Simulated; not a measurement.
Structure: a 4-atom cell of InSe started from a crystallographic database, at its r2SCAN+rVV10 minimum. Around In lie 3 Se at 2.64 Å and 1 In at 2.79 Å; around Se lie 3 In at 2.64 Å.

Space group R3m:H (No. 160). a = 4.021 Å, b = 4.021 Å, c = 25.232 Å, α = 90.00°, β = 90.00°, γ = 120.00°

| atom | site | symmetry | x | y | z |
| --- | --- | --- | --- | --- | --- |
| In | 3a | 3m | 0.0000 | 0.0000 | 0.0005 |
| In | 3a | 3m | 0.0000 | 0.0000 | 0.1109 |
| Se | 3a | 3m | 0.3333 | 0.6667 | 0.2836 |
| Se | 3a | 3m | 0.6667 | 0.3333 | 0.1610 |

The questions ask for values computed with a plane-wave code on this geometry. No magnetic order and no zero-point or thermal motion.

Given (8×8×8 mesh): r2SCAN gives a direct gap of 0.82 eV at T.

Q: What does HSE06 give for the gap (6×6×6 mesh)?

A: With HSE06 the gap is 1.14 eV and direct, at T. The gap differs by +0.32 eV from r2SCAN's.

Q: Estimate the gap with DDH-PBE0 on 6×6×6.

A: With DDH-PBE0 the gap is 0.99 eV and direct, at T. The share of exact exchange is 0.120. The gap differs by +0.17 eV from r2SCAN's.

Q: Order these levels by the gap that they give, smallest first.
A. LC-ωPBE
B. PBE
C. r2SCAN
D. PBE0
E. HSE06
F. LDA
G. DDH-PBE0

A: F (0.17 eV), B (0.40 eV), C (0.82 eV), G (0.99 eV), E (1.14 eV), D (1.71 eV), A (5.43 eV).

Q: Roughly how does the cost of the PBE+SOC run (8×8×8) compare with r2SCAN's (8×8×8)?

A: About 3 times as much (2.9 core-minutes against 60 core-seconds, on 4 threads of Intel(R) Xeon(R) 6975P-C (Granite Rapids), on a shared host).

Q: What are ε∞ and the Born charges with PBE?

A: The clamped-ion dielectric constant comes out as 8.16 along x and y, 8.75 along z. Born charges, averaged over directions: In +1.98, Se -2.00 to -1.96 e.

Q: How do these values compare with experiment?

A:
Comparison with experiment:
- Gap, measured 1.25 eV (optical): r2SCAN 0.82 (-0.43), HSE06 1.14 (-0.11), DDH-PBE0 0.99 (-0.26), LDA 0.17 (-1.08), PBE 0.40 (-0.85), PBE0 1.71 (+0.46), LC-ωPBE 5.43 (+4.18), PBE+SOC 0.38 (-0.87) eV. Source: 1.25 eV (photoluminescence peak energy (near-band-edge optical emission); 292 K; photoluminescence; room-temperature photoluminescence peak, not the gap itself; same position reported for undoped and Fe-containing crystals; “Room Temperature Uniaxial Magnetic Anisotropy Induced By Fe‐Islands in the InSe Semiconductor Van Der Waals Crystal”, 2018, pmc:6051381).
Measured gaps include zero-point and thermal shifts, optical ones also the exciton binding, and spin-orbit coupling, which only the levels marked +SOC hold. Reports marked as nanostructured, strained, doped, implanted or mixed samples, and transport gaps, were set aside.
